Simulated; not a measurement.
**NbRu, one cell by several methods**

```
Nb Ru
1.0
     3.18400    0.00000    0.00000
     0.00000    3.18400    0.00000
     0.00000    0.00000    3.18400
Nb Ru
1 1
Cartesian
  0.0000 0.0000 0.0000
  1.5920 1.5920 1.5920
```

Atoms are numbered in the order listed.

The conventional cell has a = 3.184 Å, b = 3.184 Å, c = 3.184 Å, α = 90.00°, β = 90.00°, γ = 90.00°. Nb (atom 1) is surrounded by 8 Ru at 2.76 Å. Around Ru (atom 2) lie 8 Nb at 2.76 Å.

The cell is COD entry 1523398, as deposited and not checked against the literature; nothing was relaxed.

Spin polarisation is left out, and whether a magnetic state lies lower isn't shown here.

Methods: DFT, PBE, PAW with the program's default frozen-core files, scalar-relativistic; DFT, PBE, all-electron PAW with datasets made for the crystal, scalar-relativistic; DFT, PBE, all-electron LAPW, scalar-relativistic.

For PAW: a Γ-centred 11×11×11 k mesh, Fermi–Dirac smearing of 0.03 eV, cutoff 420 eV, no spin polarisation. The crystal-made all-electron datasets (AE datasets) take a cutoff of 260 eV at this cell. LAPW targets a basis error of 0.25 meV/atom. The runs share mesh, smearing and spin set-up. Plane-wave (PAW) pressures include the program's estimate of the Pulay term.

Stress and pressure are positive in compression.

Levels count from the Fermi level.

| quantity | PAW | AE datasets | LAPW |
| --- | --- | --- | --- |
| pressure (GPa) | -2.36 | -2.39 | -2.40 |
| highest filled level at X (eV) | -0.251 | -0.252 | -0.252 |
| highest filled level at R (eV) | -0.186 | -0.186 | -0.186 |
| lowest empty level at R (eV) | 3.310 | 3.311 | 3.311 |
| highest filled level at M (eV) | -0.262 | -0.262 | -0.262 |
| lowest empty level at M (eV) | 0.082 | 0.083 | 0.083 |

PAW's pressure differs from the LAPW value by +0.03 GPa.

Time and hardware: 3 timed runs behind this (inputs of 2 atoms) took 15 to 25 s of wall time each, on one thread (processor not recorded). The program was a development build.
